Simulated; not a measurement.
# Calculated with an electronic-structure code: LaSe, vacancy hop by nudged elastic band

input.yaml:

```yaml
crystal:
  lattice:
    - [0.0, 6.033696, 6.033696]
    - [6.033696, 0.0, 6.033696]
    - [6.033696, 6.033696, 0.0]
  atoms:
    - { symbol: La, position: [0.00398859, 0.00119774, -0.00187261] }
    - { symbol: Se, position: [0.24951324, 0.24882745, 0.25440292] }
    - { symbol: Se, position: [0.25044179, 0.24739609, 0.74676302] }
    - { symbol: La, position: [0.00222808, 0.49589129, 0.00356409] }
    - { symbol: Se, position: [0.24907353, 0.74821755, 0.25250325] }
    - { symbol: La, position: [0.00391665, 0.49673267, 0.49639515] }
    - { symbol: Se, position: [0.24614668, 0.74653103, 0.75415931] }
    - { symbol: La, position: [0.49648773, -0.00168006, -0.00078112] }
    - { symbol: Se, position: [0.75152226, 0.25380518, 0.2460638] }
    - { symbol: La, position: [0.50401543, 0.00070727, 0.49862147] }
    - { symbol: Se, position: [0.74823846, 0.25123961, 0.75279265] }
    - { symbol: La, position: [0.50489463, 0.49335403, 0.00222971] }
    - { symbol: Se, position: [0.74858773, 0.75352613, 0.25105441] }
    - { symbol: La, position: [0.49984121, 0.49900635, 0.49955089] }
    - { symbol: Se, position: [0.75098591, 0.74908683, 0.7527385] }
kpoints:
  mp_grid: { grid: [2, 2, 2] }
magnetization:
  spin_polarized: false
scf:
  occupations: { method: fermi_dirac, width: 0.05 }
hamiltonian:
  pseudopotentials: { kind: paw }
  xc: pbe
basis:
  ecutwfc: 420
neb:
  images: 5
  relax_end_points: true
  climbing: true
  f_tol: 0.1
  max_iterations: 40
  order_check: false
  final_atoms:
    - { symbol: La, position: [-0.000986, 0.00121894, 0.49557842] }
    - { symbol: Se, position: [0.24951324, 0.24882745, 0.25440292] }
    - { symbol: Se, position: [0.25044179, 0.24739609, 0.74676302] }
    - { symbol: La, position: [0.00222808, 0.49589129, 0.00356409] }
    - { symbol: Se, position: [0.24907353, 0.74821755, 0.25250325] }
    - { symbol: La, position: [0.00391665, 0.49673267, 0.49639515] }
    - { symbol: Se, position: [0.24614668, 0.74653103, 0.75415931] }
    - { symbol: La, position: [0.49648773, -0.00168006, -0.00078112] }
    - { symbol: Se, position: [0.75152226, 0.25380518, 0.2460638] }
    - { symbol: La, position: [0.50401543, 0.00070727, 0.49862147] }
    - { symbol: Se, position: [0.74823846, 0.25123961, 0.75279265] }
    - { symbol: La, position: [0.50489463, 0.49335403, 0.00222971] }
    - { symbol: Se, position: [0.74858773, 0.75352613, 0.25105441] }
    - { symbol: La, position: [0.49984121, 0.49900635, 0.49955089] }
    - { symbol: Se, position: [0.75098591, 0.74908683, 0.7527385] }
```

Run with:

```bash
dft run input.yaml --threads 4 --pin off --max-ram 8192MiB --backend cpu --events-out ev --progress --plain --runs-dir out
```

Origin of the cell: a database entry, scaled a little.

The cell is 2×2×2 cells of LaSe with one La taken out; atom 1 (La) hops into the empty site, 4.22 Å away before the end points are relaxed. All atoms were shaken by about 0.02 Å first.

Output (shortened):

```
SCF iter   1: F=—  HF=-87532.829244 eV  Δρ=1.92e-3  dr2=3.49e-2
SCF iter   2: F=—  HF=-87532.811044 eV  Δρ=1.04e-3  dr2=8.74e-3  defer=5
SCF iter   3: F=—  HF=-87532.810331 eV  Δρ=4.46e-4  dr2=3.82e-3  defer=6
[… 3 lines left out …]
SCF iter   7: F=—  HF=-87532.810060 eV  Δρ=1.27e-5  dr2=1.75e-6  defer=3
SCF iter   8: F=—  HF=-87532.810060 eV  Δρ=4.56e-6  dr2=2.49e-7  defer=2
SCF iter   9: F=-87532.810060 eV  HF=-87532.810060 eV  Δρ=1.79e-6  dr2=3.81e-8
NEB iter   1: max|band force component| = 1.305e1 eV/Å  barrier→ = 12.1184 eV  barrier← = 12.1184 eV  Δτ_max = 0.2000 Å  (66 SCF iters)
NEB iter   2: max|band force component| = 6.745e0 eV/Å  barrier→ = 6.2815 eV  barrier← = 6.2816 eV  Δτ_max = 0.2000 Å  (49 SCF iters)
NEB iter   3: max|band force component| = 2.684e0 eV/Å  barrier→ = 3.6853 eV  barrier← = 3.6853 eV  Δτ_max = 0.1431 Å  (44 SCF iters)
NEB iter   4: max|band force component| = 7.786e-1 eV/Å  barrier→ = 2.9583 eV  barrier← = 2.9583 eV  Δτ_max = 0.0657 Å  (42 SCF iters)
NEB iter   5: max|band force component| = 1.262e-1 eV/Å  barrier→ = 2.8943 eV  barrier← = 2.8943 eV  CI = image 3  Δτ_max = 0.0335 Å  (40 SCF iters)
NEB iter   6: max|band force component| = 6.877e-2 eV/Å  barrier→ = 2.8790 eV  barrier← = 2.8790 eV  CI = image 3  Δτ_max = 0.0000 Å  (34 SCF iters)
--- NEB band (7 images, 6 band iterations, 275 SCF iterations, 55 more in tests of the images' electronic states and relaxations of end points) ---
  forward barrier  = 2.878957 eV
  backward barrier = 2.878980 eV
  lagrangian_above_aufbau_ev (what the smearing adds, to first order; not taken off the barriers): saddle image -0.058399 eV, end points -0.089097 and -0.091050 eV
  climbing image's point = of an order that was not read
  energies are F+E_penalty+E_count in eV, relative to image 0
  image     s (Å)  Δ vs image 0  max|band force component| (eV/Å)
      0    0.0000      0.000000                                 —
      1    0.8449      0.564859                          1.280e-2
      2    1.6901      2.031541                          6.877e-2
  *   3    2.5353      2.878957                          4.525e-2
      4    3.3798      2.027467                          6.703e-2
      5    4.2242      0.563024                          1.647e-2
      6    5.0683     -0.000023                                 —
```

The converged band:

```json
{"image": "0", "path over all atoms (Å)": "0.00", "ΔF (eV)": "0.000", "La x": "0.00", "y": "0.01", "z (Å)": "0.01"}
{"image": "1", "path over all atoms (Å)": "0.84", "ΔF (eV)": "0.565", "La x": "0.39", "y": "0.40", "z (Å)": "0.04"}
{"image": "2", "path over all atoms (Å)": "1.69", "ΔF (eV)": "2.032", "La x": "0.93", "y": "0.94", "z (Å)": "0.13"}
{"image": "3", "path over all atoms (Å)": "2.54", "ΔF (eV)": "2.879", "La x": "1.51", "y": "1.52", "z (Å)": "0.30"}
{"image": "4", "path over all atoms (Å)": "3.38", "ΔF (eV)": "2.027", "La x": "2.08", "y": "2.09", "z (Å)": "0.13"}
{"image": "5", "path over all atoms (Å)": "4.22", "ΔF (eV)": "0.563", "La x": "2.62", "y": "2.63", "z (Å)": "0.04"}
{"image": "6", "path over all atoms (Å)": "5.07", "ΔF (eV)": "0.000", "La x": "3.01", "y": "3.02", "z (Å)": "0.00"}
```

Relaxed start, forces in eV/Å:

```xyz
15
Lattice="0.000 6.034 6.034 6.034 0.000 6.034 6.034 6.034 0.000" Properties=species:S:1:pos:R:3:forces:R:3 pbc="T T T" image=0
La   -0.002    0.006    0.011   -0.004    0.006   -0.003
Se    3.013    3.024    2.965    0.001    0.000    0.002
Se    6.030    6.041    3.015   -0.001   -0.001    0.002
La    3.000    0.007    3.014    0.004    0.000    0.001
Se    6.081    3.024    6.030   -0.003   -0.001    0.001
La    6.031    3.037    3.014   -0.004    0.000    0.000
Se    9.048    5.991    6.031    0.000    0.002    0.001
La   -0.005    3.012    3.013    0.004    0.000    0.003
Se    3.014    6.090    6.031    0.000    0.002    0.001
La    3.025    6.042    3.015    0.002   -0.003   -0.005
Se    5.982    9.058    6.030   -0.003   -0.001    0.001
La    3.014    3.024    6.032    0.003   -0.002   -0.002
Se    6.030    6.041    9.048   -0.001    0.000    0.001
La    6.031    6.041    6.019    0.000   -0.002   -0.003
Se    9.047    9.058    9.098    0.001    0.000    0.001
```

Highest image (3), forces in eV/Å:

```xyz
15
Lattice="0.000 6.034 6.034 6.034 0.000 6.034 6.034 6.034 0.000" Properties=species:S:1:pos:R:3:forces:R:3 pbc="T T T" image=3
La    1.506    1.515    0.299    0.003    0.003    0.045
Se    2.883    2.893    2.818    0.010    0.010    0.026
Se    6.160    6.170    2.818   -0.010   -0.010    0.025
La    3.151   -0.132    3.109    0.014   -0.014    0.011
Se    5.642    3.410    5.926    0.001   -0.001   -0.003
La    5.945    3.107    2.902   -0.007    0.007   -0.017
Se    9.223    5.863    6.021   -0.031    0.032    0.006
La   -0.142    3.160    3.109   -0.014    0.013    0.009
Se    3.400    5.652    5.926   -0.003    0.003   -0.003
La    3.098    5.955    2.902    0.008   -0.008   -0.019
Se    5.854    9.232    6.021    0.032   -0.031    0.006
La    2.794    2.804    6.020   -0.027   -0.028   -0.001
Se    6.148    6.157    9.229   -0.017   -0.017   -0.040
La    6.249    6.258    6.020    0.025    0.024   -0.001
Se    8.929    8.938    9.231    0.017    0.017   -0.044
```

Relaxed end, forces in eV/Å:

```xyz
15
Lattice="0.000 6.034 6.034 6.034 0.000 6.034 6.034 6.034 0.000" Properties=species:S:1:pos:R:3:forces:R:3 pbc="T T T" image=6
La    3.013    3.021    0.005   -0.001    0.001    0.000
Se    3.013    3.021    3.012    0.000    0.000    0.000
Se    6.030    6.038    2.962    0.000    0.000    0.000
La    3.013    0.014    3.012    0.000    0.000    0.000
Se    6.030    2.971    6.029    0.000    0.000    0.000
La    6.020    3.021    3.013    0.000    0.000   -0.001
Se    9.095    6.038    6.029    0.001    0.000    0.000
La    0.005    3.021    3.012    0.000    0.000    0.000
Se    2.962    6.038    6.029    0.000    0.000    0.000
La    3.013    6.029    3.013    0.000    0.000    0.000
Se    6.030    9.104    6.029    0.000    0.001    0.000
La    3.013    3.021    6.020   -0.001    0.000   -0.001
Se    6.030    6.038    9.095    0.000    0.000    0.001
La    6.029    6.038    6.029    0.001    0.000    0.000
Se    9.046    9.055    9.046    0.000    0.000    0.000
```

Barrier of this path: 2.88 eV forwards, 2.88 eV backwards, after 6 band iterations.

Caveats: no moments, though an odd count or open d shells may carry them; no spin-orbit coupling, though heavy elements are present; the k mesh is coarse if the cell is a metal; a small cell with a neutral vacancy and no spin, whose shape can make like sites unlike; the cell is held at a rescaled volume, and strain moves barriers; the hop was drawn among near neighbours and need not be the easiest path; few images and a loose tolerance, and neither the top nor the ends were tested for their order.

Time: 8 min on 4 threads of Arm Neoverse V1, on a shared host, peak memory 3 GiB, from the program's own first density.
